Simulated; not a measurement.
Varying the input for FeRh

The reference input for the program (plane-wave DFT with PAW):

```yaml
crystal:
  lattice:
    - [2.99209254, 0.0, 0.0]
    - [0.0, 2.99209254, 0.0]
    - [0.0, 0.0, 2.99209254]
  atoms:
    - { symbol: Fe, position: [0.0, 0.0, 0.0], spin: 4.0 }
    - { symbol: Rh, position: [0.5, 0.5, 0.5], spin: 1.0 }
basis:
  ecutwfc: 420
kpoints:
  mp_grid: { grid: [6, 6, 6] }
hamiltonian:
  xc: pbe
scf:
  occupations: { method: gaussian, width: 0.1 }
  lower_state_search: "off"
output:
  forces: true
  stress: true
  eigenvalues: true
  populations: true
magnetization:
  spin_polarized: true
```

Command:

```bash
dft run input.yaml --threads 1 --pin off --max-ram 1331MiB --backend cpu --events-out ev --progress --plain --runs-dir out
```

The run converges in 22 SCF iterations on 20 irreducible k-points: pressure 3.22 GPa, no gap, cell moment 4.19 μB.

Settings here are deliberately varied, not converged. Each trial's input is given as a difference from the reference's; energies are extrapolated to zero smearing where there is one, and pressure is positive in compression. Charged cells sit in a uniform background, and their pressures hang on that convention.

Trial 1:

```diff
 hamiltonian:
-  xc: pbe
+  xc: revpbe
```

The run converges in 19 SCF iterations on 20 irreducible k-points: pressure 7.12 GPa, no gap, cell moment 4.24 μB.

Trial 2:

```diff
+total_charge: -0.5
 basis:
-  ecutwfc: 420
+  ecutwfc: 390
 scf:
-  occupations: { method: gaussian, width: 0.1 }
+  occupations: { method: gaussian, width: 0.18 }
```

The run converges in 16 SCF iterations on 20 irreducible k-points: pressure -6.85 GPa (with the neutralising background of the charged cell), no gap, cell moment 3.82 μB. It warns that the cutoff lies under the recommended one, 420 eV for these potentials.

Trial 3 (volume scaled):

```diff
 crystal:
   lattice:
-    - [2.99209254, 0.0, 0.0]
-    - [0.0, 2.99209254, 0.0]
-    - [0.0, 0.0, 2.99209254]
+    - [2.8651004969, 0.0, 0.0]
+    - [0.0, 2.8651004969, 0.0]
+    - [0.0, 0.0, 2.8651004969]
 kpoints:
+  band_path: { path: [[0, 0, 0], [0.5, 0, 0], [0.5, 0.5, 0.5]], npoints: 4 }
```

The run converges in 16 SCF iterations on 20 irreducible k-points: energy 186 meV per atom above the reference, pressure 37.40 GPa, no gap, cell moment 3.78 μB.

Trial 4:

```diff
 basis:
-  ecutwfc: 420
+  ecutwfc: "20 Ry"
 kpoints:
-  mp_grid: { grid: [6, 6, 6] }
+  mp_grid: { grid: [7, 5, 4] }
 hamiltonian:
+  hubbard: { sites: [{ species: Fe, l: d, u_eff: 2.2 }], projectors: atomic }
```

The run converges in 22 SCF iterations on 36 irreducible k-points: pressure 11.29 GPa, no gap, cell moment 4.26 μB. It warns that the cutoff lies under the recommended one, 420 eV for these potentials; that the count of filled bands differs between k-points; that the mesh lowers the symmetry. Under a U the state reached may not be the lowest.

Trial 5:

```diff
 scf:
-  occupations: { method: gaussian, width: 0.1 }
+  occupations: { method: tetrahedron }
+  convergence: { dr2_threshold: "1e-9 eV" }
```

The run converges in 16 SCF iterations on 20 irreducible k-points: energy 15.6 meV per atom below the reference, pressure 2.83 GPa, no gap, cell moment 4.14 μB. It warns that the printed bands weren't solved further after the SCF; that the state wasn't tested for a lower one; that the SCF threshold is loose for the stress; that forces and stress under tetrahedra may miss the energy's slope.

Trial 6 (atoms moved):

```diff
 crystal:
   atoms:
-    - { symbol: Fe, position: [0.0, 0.0, 0.0], spin: 4.0 }
-    - { symbol: Rh, position: [0.5, 0.5, 0.5], spin: 1.0 }
+    - { symbol: Fe, position: [0.0084154101, -0.0723988186, 0.0220388787], spin: 4.0 }
+    - { symbol: Rh, position: [0.4455877961, 0.6163729478, 0.617246938], spin: 1.0 }
 kpoints:
-  mp_grid: { grid: [6, 6, 6] }
+  mp_grid: { grid: [4, 4, 4] }
```

The run converges in 18 SCF iterations on 36 irreducible k-points: energy 864 meV per atom above the reference, pressure 29.67 GPa, largest force 6.156 eV/Å, no gap, cell moment 2.69 μB.

Trial 7:

```diff
 crystal:
+  symmetry: { tolerance: 0.01 }
 basis:
+  ecutrho_ratio: 6
 kpoints:
-  mp_grid: { grid: [6, 6, 6] }
+  mp_grid: { grid: [1, 1, 1] }
 hamiltonian:
+  hubbard: { sites: [{ species: Rh, l: d, u_eff: 5.5 }] }
 scf:
+  convergence: { dr2_threshold: "1e-10 eV" }
```

The run converges in 16 SCF iterations on 1 irreducible k-point: pressure -2.54 GPa, gap on the sampled k-points 2.09 eV (the reference is a metal, so it comes from the sampling or the changed settings), cell moment 5.00 μB.

Trial 8:

```diff
 crystal:
+  symmetry: { detect: false }
 basis:
+  precision: f64
 kpoints:
-  mp_grid: { grid: [6, 6, 6] }
+  mp_grid: { grid: [2, 2, 2] }
 hamiltonian:
+  dispersion: d4
 scf:
+  mixing: { algorithm: msr1, beta: 0.21, ndim: 4, preconditioner: ldos }
+  initial_density: { chi_scale: 0, normalization: atom }
+  max_iter: 30
+  convergence: { dr2_threshold: "1e-6 eV" }
```

The run converges in 16 SCF iterations on 8 irreducible k-points: pressure 16.73 GPa, no gap, cell moment 5.49 μB. It warns that the SCF threshold is loose for the forces; that the SCF threshold is loose for the stress.

Trial 9:

```diff
 basis:
-  ecutwfc: 420
+  ecutwfc: 350
 kpoints:
-  mp_grid: { grid: [6, 6, 6] }
+  mp_grid: { grid: [3, 6, 4], shift: [0.5, 0.5, 0.5] }
 hamiltonian:
-  xc: pbe
+  xc: rpbe
```

The run converges in 18 SCF iterations on 12 irreducible k-points: pressure 8.05 GPa, no gap, cell moment 4.22 μB. It warns that the cutoff lies under the recommended one, 420 eV for these potentials; that the mesh lowers the symmetry.

Trial 10:

```diff
 crystal:
   atoms:
-    - { symbol: Fe, position: [0.0, 0.0, 0.0], spin: 4.0 }
-    - { symbol: Rh, position: [0.5, 0.5, 0.5], spin: 1.0 }
+    - { symbol: Fe, position: [0.0, 0.0, 0.0] }
+    - { symbol: Rh, position: [0.5, 0.5, 0.5] }
 kpoints:
-  mp_grid: { grid: [6, 6, 6] }
+  mp_grid: { grid: [2, 2, 2], shift: [0, 0, 0.5] }
 hamiltonian:
+  hubbard: { sites: [{ species: Fe, l: d, u_eff: 3.3 }] }
+  dispersion: d3bj
 scf:
-  occupations: { method: gaussian, width: 0.1 }
-  lower_state_search: "off"
+  occupations: { method: tetrahedron_uncorrected }
 output:
-  populations: true
```

The run converges in 65 SCF iterations on 4 irreducible k-points: pressure 9.11 GPa, no gap, cell moment 3.88 μB. It warns that the printed bands weren't solved further after the SCF; that the count of filled bands differs between k-points; that no starting moments were given; that the mesh lowers the symmetry.

Trial 11:

```diff
 scf:
-  occupations: { method: gaussian, width: 0.1 }
+  occupations: { method: fermi_dirac, width: 0.0021 }
```

The run converges in 19 SCF iterations on 20 irreducible k-points: energy 0.76 meV per atom above the reference, pressure 4.32 GPa, no gap, cell moment 4.33 μB.

Trial 12 (origin moved):

```diff
 crystal:
   atoms:
-    - { symbol: Fe, position: [0.0, 0.0, 0.0], spin: 4.0 }
-    - { symbol: Rh, position: [0.5, 0.5, 0.5], spin: 1.0 }
+    - { symbol: Fe, position: [0.148, 0.208, 0.747], spin: 4.0 }
+    - { symbol: Rh, position: [0.648, 0.708, 1.247], spin: 1.0 }
```

The run converges in 22 SCF iterations on 20 irreducible k-points: the reference's energy to 0.01 meV per atom, pressure 3.22 GPa, no gap, cell moment 4.19 μB.

Wall time of the runs with 2 atoms in the input: RPBE single point, 3.8 s; PBE+D4 single point, 4 s; PBE+U single point (2 runs), 3.1 to 6.2 s each; revPBE single point, 6.3 s; PBE single point (7 runs), 4.9 to 13 s each; PBE+D3(BJ)+U single point, 19 s. They ran on one thread (processor not recorded). Each time covers all that its run computed. The program was a development build.
